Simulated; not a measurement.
# TaF3: what symmetry allows forces and stress to be

```
Ta F
1.0
     3.70910   -0.10518    0.09000
    -0.10518    3.70910   -0.09000
     0.09000   -0.09000    3.94318
Ta F
1 3
Cartesian
  -0.1484 0.1484 -0.0638
  1.9677 -0.0212 0.0662
  -0.0840 1.7414 -0.0238
  0.1116 -0.1116 1.9929
```

Computed with DFT PBEsol, scalar-relativistic, plane waves, PAW.

Settings: cutoff 420 eV, Γ-centred mesh 10×10×10 on the computed 4-atom cell, Gaussian smearing of 0.10 eV; no spin polarisation.

This distorted cell has space group Cm, with 2 operations.

Question: Without a calculation: in which directions can each atom feel a force?

Answer: A force must be left unchanged by every operation that keeps its atom in place, so it lies in the space that those operations leave fixed. Atoms that the group maps onto each other feel forces of one size.
| atom | site symmetry | operations at the site | equivalent to atom | allowed force (Cartesian) |
| --- | --- | --- | --- | --- |
| Ta1 | m | 2 | 1 | in the plane normal to (0.71, 0.71, 0.00) |
| F2 | 1 | 1 | 2 | any direction |
| F3 | 1 | 1 | 2 | any direction |
| F4 | m | 2 | 4 | in the plane normal to (0.71, 0.71, 0.00) |

That leaves 7 independent force components of 12, tied by 2 conditions that the forces sum to zero, so 5 remain. A relaxation in this cell that keeps the symmetry moves the atoms in these directions alone.

Question: And the stress tensor?

Answer: It must be invariant under the point group, which leaves 4 independent components: xx = yy. Further linear relations between components hold in this frame.

Question: Do the computed values obey this?

Answer: Yes. Forces (eV/Å):
```
Ta1  18.999 -18.999   2.754
F2  -18.980  -0.315  -0.066
F3    0.315  18.980  -0.066
F4   -0.334   0.334  -2.621
```

Stress (GPa, compression positive, xx yy zz yz xz xy): 102.87 102.87 25.95 2.30 -2.30 5.76. The program imposes the same operations on density, forces and stress, so this confirms the analysis and is no independent test of the calculation.

Spin–orbit coupling is left out, which can shift energies with elements as heavy as these. Some atoms are far too close here, so the PAW spheres overlap strongly and the numbers are rough.

Timing: the PBEsol single point behind this (4 atoms in its input) took 57 s of wall time on one thread (processor not recorded). Launch command: `dft run input.yaml --threads 1 --pin off --max-ram 1331MiB --backend cpu --events-out ev --progress --plain --runs-dir out`. The program was a development build.
